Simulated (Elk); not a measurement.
TiZn: levels along high-symmetry lines

```yaml
crystal:
  lattice:
    - [3.12375, 0.00000, 0.00000]
    - [0.00000, 3.12375, 0.00000]
    - [0.00000, 0.00000, 3.12375]
  atoms:
    - { symbol: Ti, position: [0.50000, 0.50000, 0.50000] }
    - { symbol: Zn, position: [0.00000, 0.00000, 0.00000] }
```

Atoms are numbered in the order listed.

The cell is the one relaxed in the Materials Project (mp-1014230), not relaxed further here; entries there can be hypothetical.

The calculation used Elk 11.2.3 with local patches, DFT, PBE, all-electron APW+lo, Dirac cores, scalar-relativistic bands with second-variational spin-orbit coupling.

The runs use a Γ-centred 11×11×11 k mesh, Fermi–Dirac smearing of 0.0816 eV, R·Kmax = 8 on the mean sphere radius, lmax = 10, no spin polarisation; no run of a second program bears this one out, and levels, gaps and moments can depend on Elk's basis and start; second-variational spin–orbit splittings of p shells run somewhat low.

Points in fractions of the reciprocal vectors of this cell: Γ (0, 0, 0), X (0, 0.5, 0), M (0.5, 0.5, 0), R (0.5, 0.5, 0.5). The path joins them by straight lines in the order Γ–X–M–Γ–R–X–R–M; legs that retrace an earlier one aren't tabulated. Energies are in eV from the Fermi level.

Q: Is there a gap?

A: None at this level of theory (metallic, semimetallic, or a small gap that the functional closes).

Q: List the levels between -8 and 6 eV at the symmetry points.

A: 
Γ: -7.43 (×4), -6.90 (×4), -6.74 (×2), -0.56 (×4), 2.19 (×4), 2.22 (×2)
X: -7.29 (×2), -7.28 (×2), -6.95 (×2), -6.90 (×2), -6.75 (×2), -4.54 (×2), -4.25 (×2), -0.43 (×2), 0.56 (×2), 0.59 (×2), 2.19 (×2), 3.32 (×2)
M: -7.46 (×2), -7.39 (×2), -7.04 (×2), -7.00 (×2), -6.59 (×2), -3.75 (×2), -0.75 (×2), -0.72 (×2), -0.23 (×2), 1.47 (×2), 1.48 (×2), 2.88 (×2), 5.51 (×2)
R: -7.31 (×4), -7.07 (×2), -6.58 (×4), -2.34 (×2), -2.29 (×4), 2.07 (×2), 2.94 (×4), 5.62 (×2), 5.70 (×4)

Cost: the Elk run behind this (2 atoms in its input) took 3.7 min of wall time on one thread of Arm Neoverse N1. Launch command: `OMP_NUM_THREADS=1 elk`. The host was shared, so the time is rough.
